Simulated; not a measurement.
YTe: energy less free atoms and pressure against volume scale

Results calculated with an electronic-structure code, not measured. Periodic Kohn-Sham DFT of a crystal at fixed atoms, scaled to volume_scale times the given cell; pressure positive in compression, energy less spherical unpolarised free atoms, largest_vzz the field gradient of largest size among the nuclei.

The cell before it is scaled or strained (space group Fm-3m, No. 225):
```
CELL_PARAMETERS angstrom
0.00000 3.08030 3.08030
3.08030 0.00000 3.08030
3.08030 3.08030 0.00000
ATOMIC_POSITIONS crystal
Y 0.00000 0.00000 0.00000
Te 0.50000 0.50000 0.50000
```

Settings of every row: method all-electron LAPW; functional PBEsol; relativity scalar; k mesh 9x9x9; filling fermi-dirac; smearing width 0.08 eV; basis error target 1 meV/atom; nucleus gaussian.

Atom start moment: 0 on all atoms.

Limits: no spin-orbit coupling on heavy atoms; the cell comes from a prototype or a list of computed structures and needn't be the stable phase.

| row | volume scale | V (Å³/atom) | energy less free atoms (eV/atom) | pressure (GPa) |
| --- | --- | --- | --- | --- |
| 1 | 0.9405 | 27.488 | -5.6189 | 1.591 |
| 2 | 0.97 | 28.35 | ? | ? |
| 3 | 1 | 29.228 | -5.6129 | -2.473 |
| 4 | 1.03 | 30.103 | -5.5949 | -4.064 |
| 5 | 1.06 | 30.98 | -5.5689 | -5.406 |

Question: what energy less free atoms and pressure should row 2 give?

Worked fit of energy less free atoms. Take u = (V_r/V)^(2/3) − 1 with V_r = 29.666 Å³ an atom, which is twice the finite (Eulerian) strain; such expansions in the strain, on which the Birch-Murnaghan equation of state is built, carry the rest volume and the bulk modulus. The shown rows have u = 0.05215, 0.00997, -0.0097, -0.02848. Least squares give energy less free atoms = −5.60498 − 0.9142 × u + 12.411 × u² eV/atom; a straight line predicts inner rows, each left out in turn, worse (root mean square 0.012 against 9.9e-05 eV/atom). All shown rows lie on it to the printed digit. Its lowest point lies at u = 0.0368, or V = 28.1 Å³ an atom, and the curvature there gives the bulk modulus at fixed shape and fractions, B = (4/9)(1 + u)² E″(u)/V = 67.6 GPa. The withheld row has u = 0.03071, so the fit gives −5.60498 − 0.9142 × (0.03071) + 12.411 × (0.03071)² = -5.6214 eV/atom.

The calculation gave -5.6214 eV/atom. The fit meets it to the printed digit.

Worked fit of pressure. Take u = (V_r/V)^(2/3) − 1 with V_r = 29.666 Å³ an atom, which is twice the finite (Eulerian) strain; such expansions in the strain, on which the Birch-Murnaghan equation of state is built, carry the rest volume and the bulk modulus. The shown rows have u = 0.05215, 0.00997, -0.0097, -0.02848. Least squares give pressure = −3.3036 + 80.89 × u + 248.6 × u² GPa; a straight line predicts inner rows, each left out in turn, worse (root mean square 0.25 against 0.0017 GPa). The rows lie off it by 0.000, -0.001, 0.001, 0.000. The pressure vanishes at u = 0.0367, or V = 28.1 Å³ an atom, and there the bulk modulus at fixed shape and fractions is B = −V dP/dV = (2/3)(1 + u) dP/du = 68.5 GPa. The withheld row has u = 0.03071, so the fit gives −3.3036 + 80.89 × (0.03071) + 248.6 × (0.03071)² = -0.585 GPa.

The calculation gave -0.592 GPa. The fit lies 0.007 GPa (1.2 % of the value, 0.1 % of the column's range) above it; its largest miss of a shown row is 0.001 GPa.

Timing: 5 timed runs behind this (inputs of 2 atoms) took 5.1 to 9.9 s of wall time each (median 5.5 s), on one thread of Intel Xeon 6975P-C (Granite Rapids). Launch command: `dft run input.yaml --threads 1 --pin off --max-ram 2048MiB --backend cpu --events-out ev --progress --plain --runs-dir out`. The hosts were shared, so the times are rough. The program was a development build.
